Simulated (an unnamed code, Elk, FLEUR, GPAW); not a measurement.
# Fitting the PBE energy curve of CuZn

```
CELL_PARAMETERS angstrom
2.94500 0.00000 0.00000
0.00000 2.94500 0.00000
0.00000 0.00000 2.94500
ATOMIC_POSITIONS crystal
Zn 0.50000 0.50000 0.50000
Cu 0.00000 0.00000 0.00000
```

The cell was scaled at fixed shape and fractions and run with GPAW, GPAW PAW data sets (gpaw-data 1.2.1), cutoff 600 eV; PBE, k mesh 9 × 9 × 9 on the cell of 2 atoms, fermi-dirac occupations of 0.05 eV, no spin polarisation, no spin-orbit coupling. Energies are those that the program minimises, any entropy of the smearing included. For a metal such a mesh isn't converged to the digits shown.

```tsv
V (Å³/atom)	energy over the lowest row (meV/atom)
12.0048	37.86
12.2602	?
12.5156	9.70
12.7710	2.81
13.0264	0.00
13.2819	0.82
13.5373	4.87
```

Problem. Fit the third-order Birch-Murnaghan form, give V0, B0 and B′, and predict the energy left open.

Solution. With y = (V0/V)^(2/3), E = E0 + (9 V0 B0/16) [(y - 1)³ B′ + (y - 1)² (6 - 4y)]. Least squares through the rows shown give V0 = 13.0924 Å³/atom, E0 = -0.12 meV, B0 = 113.1 GPa (1 eV/Å³ = 160.218 GPa) and B′ = 5.05, with a largest miss of 0.01 meV. At V = 12.2602 the form with these constants gives 21.20 meV; the run gave 21.18 meV an atom. Other set-ups at this level, from all their volumes (Å³/atom, GPa): unnamed code, unnamed-code PAW (earlier soft set): V0 13.038, B0 113.7; Elk, all-electron APW+lo, large basis: V0 13.038, B0 113.6; FLEUR, all-electron, FLAPW: V0 13.040, B0 113.9; the unnamed code, all-electron LAPW, scalar-relativistic: V0 13.044, B0 113.6.

Wall-clock times with 2 atoms in the input, where recorded: PBE equation of state in the unnamed code (2 runs), 8.7 s to 2.3 min each on one thread. They ran on various Arm Neoverse and Intel Xeon processors. Each time covers all that its run computed. The hosts were shared, so the times are rough. The unnamed code was a development build.
